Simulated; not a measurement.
## Charge transition levels of the C interstitial in AlP, term by term

All numbers below come from DFT PBE, scalar-relativistic, plane waves, PAW. Settings: 420 eV cutoff, 3×3×3 k-mesh, Gaussian smearing of 0.01 eV, collinear spin in charge +1 alone.

Host crystal, relaxed:

```
Al P
1.0
     0.00000    2.75367    2.75367
     2.75367    0.00000    2.75367
     2.75367    2.75367    0.00000
Al P
1 1
Cartesian
  0.0000 0.0000 0.0000
  4.1305 4.1305 4.1305
```

The C interstitial was set at (0.250, 0.250, 0.250) of the host cell, in a supercell of 32 sites (668 Å³), relaxed at fixed cell in each charge q. The host's Kohn–Sham gap is 1.63 eV and its static dielectric constant 10.4 (mean). For each charge: the supercell's free energy over the neutral one with q electrons exchanged at the valence band top, F(q) − F(0) + qE_v; the image-charge term; and the term that aligns the potential far from the defect with the host's.

```
 q F(q) − F(0) + qE_v (eV) image charge (eV) alignment (eV)
+2                   -1.816              0.916           0.009
+1                   -1.032              0.229           0.060
 0                    0.000              0.000           0.000
```

Task: Add the terms and find the levels between neighbouring charges, ε(q/q′) = [A(q′) − A(q)]/(q − q′), with and without the two corrections.

Result: A(q): -0.891 eV for +2, -0.743 eV for +1, 0.000 eV for 0.
```tsv
level	corrected (eV over E_v)	uncorrected (eV)
(+2/+1)	0.15	0.78
(+1/0)	0.74	1.03
```

As a check, a point charge in a simple cubic cell of this volume has q²αe²/(2εL) = 0.225 q² eV (e² = 14.40 eV Å, α = 2.837, L = 8.74 Å); the shape of the real cell can change it somewhat. The term grows as q², so it pushes donor levels down and acceptor levels up. The program doubts the alignment for q = +2, +1, so levels beside it are uncertain by about that term.

Task: Which of these charges is lowest with the Fermi level at the valence band top, at mid-gap and at the conduction band bottom?

Result: The line A(q) + qE_F that lies lowest gives the charge: +2 at E_F = 0.00 eV, 0 at E_F = 0.82 eV, 0 at E_F = 1.63 eV. In charge +1, 0 the cell has partly filled levels, from a carrier spread over the host's bands, a defect level that the small cell broadens into a band, or a degenerate defect level that the symmetric start can't split, so the levels beside it are doubtful. Charges beyond those computed could lie lower near the band edges.

Task: The neutral defect forms at 6.57 eV with atoms taken from and returned to the elements. What are the formation energies at those three Fermi levels, and what share of sites would hold the defect at 1200 K with E_F at mid-gap, if the host still stood at that temperature?

Result: E_f = E_f(0) + A(q) + qE_F = 5.68, 6.57, 6.57 eV. In the dilute limit the share is exp(−E_f/k_BT) = exp(−6.566/0.1034) = 2.7×10⁻²⁸, leaving out degeneracy and vibrational entropy. This is the C-rich limit; a poorer supply of C, or a competing compound of it, raises E_f. The small cell and the narrow Kohn–Sham gap leave errors of tenths of an eV or more, which change the share by orders of magnitude.

Timing: 7 of the runs behind this needed 1.9 s to 1.9 min of wall time each (median 11 s), on 1 to 4 threads of Arm Neoverse V1 (where recorded). Of these: PBE single point (32 atoms), 11 s on 4 threads; PBE relaxation (3 runs, 33 atoms), 42 s to 1.9 min each on 4 threads. Launch command of the longest: `dft run input.yaml --threads 4 --pin off --max-ram 8192MiB --backend cpu --events-out ev --progress --plain --runs-dir out`. Each time covers all that its run computed. Some machines were shared, so the times are rough. The program was a development build.
